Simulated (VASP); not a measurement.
Input of a VASP 6.6.1 run:

The input POSCAR:

```
ErS
1.0
    0.0000000000      2.7210000000      2.7210000000
    2.7210000000      0.0000000000      2.7210000000
    2.7210000000      2.7210000000      0.0000000000
Er S
1 1
Direct
    0.0000000000      0.0000000000      0.0000000000
    0.5000000000      0.5000000000      0.5000000000
```

File INCAR.step1:

```
SYSTEM = ErS
PREC = Accurate ; ENCUT = 520
EDIFF = 1E-6 ; ISMEAR = -1
SIGMA = 0.05 ; LREAL = .False.
LASPH = .True. ; NELM = 150
ALGO = Normal ; ISIF = 2
LWAVE = .False. ; LCHARG = .True.
LNONCOLLINEAR = .True. ; MAGMOM = 2.121 2.121 0 0 0 0
LORBIT = 11 ; LSORBIT = .True.
GGA_COMPAT = .False. ; LORBMOM = .True.
LMAXMIX = 6 ; GGA = PE
NBANDS = 40
```

KPOINTS.step1

```
Automatic mesh
0
Gamma
  6 6 6
  0 0 0
```

INCAR.step2

```
SYSTEM = ErS
PREC = Accurate ; ENCUT = 520
EDIFF = 1E-6 ; ISMEAR = 0
SIGMA = 0.05 ; LREAL = .False.
LASPH = .True. ; NELM = 150
ALGO = Normal ; ISIF = 2
LWAVE = .False. ; LCHARG = .False.
LNONCOLLINEAR = .True. ; MAGMOM = 2.121 2.121 0 0 0 0
LORBIT = 11 ; LSORBIT = .True.
GGA_COMPAT = .False. ; LORBMOM = .True.
LMAXMIX = 6 ; GGA = PE
NBANDS = 40 ; ICHARG = 11
```

KPOINTS.step2

```
path GXWKGLUWLK,UX
20
line-mode
reciprocal
 0.0000000000  0.0000000000  0.0000000000  G
 0.5000000000  0.0000000000  0.5000000000  X

 0.5000000000  0.0000000000  0.5000000000  X
 0.5000000000  0.2500000000  0.7500000000  W

 0.5000000000  0.2500000000  0.7500000000  W
 0.3750000000  0.3750000000  0.7500000000  K

 0.3750000000  0.3750000000  0.7500000000  K
 0.0000000000  0.0000000000  0.0000000000  G

 0.0000000000  0.0000000000  0.0000000000  G
 0.5000000000  0.5000000000  0.5000000000  L

 0.5000000000  0.5000000000  0.5000000000  L
 0.6250000000  0.2500000000  0.6250000000  U

 0.6250000000  0.2500000000  0.6250000000  U
 0.5000000000  0.2500000000  0.7500000000  W

 0.5000000000  0.2500000000  0.7500000000  W
 0.5000000000  0.5000000000  0.5000000000  L

 0.5000000000  0.5000000000  0.5000000000  L
 0.3750000000  0.3750000000  0.7500000000  K

 0.6250000000  0.2500000000  0.6250000000  U
 0.5000000000  0.0000000000  0.5000000000  X
```

Potentials or basis: VASP PAW PBE potentials, release 64 (Er, S).

The run is started by

```console
$ cat potpaw_PBE.64/Er/POTCAR potpaw_PBE.64/S/POTCAR > POTCAR
$ cp INCAR.step1 INCAR
$ cp KPOINTS.step1 KPOINTS
$ mpirun -np 1 vasp_ncl > vasp.out
$ cp INCAR.step2 INCAR
$ cp KPOINTS.step2 KPOINTS
$ mpirun -np 1 vasp_ncl > vasp.out
```

Q: What does it give for the net moment?

A: 2.15 μB per cell.

Moments on the atoms (μB; x, y, z):
```
Er  1.59 1.59 0.00
S   0.01 0.01 0.00
```

Caveat: the magnetic or orbital state may not be the lowest. The state reached can hang on the start; a lower one may exist.

Cost: the PBE band structure with spin-orbit coupling behind this (2 atoms in its input) took 43 min on one MPI rank of Intel Xeon Platinum 8375C (Ice Lake). The host was shared with other jobs, which can slow a run.
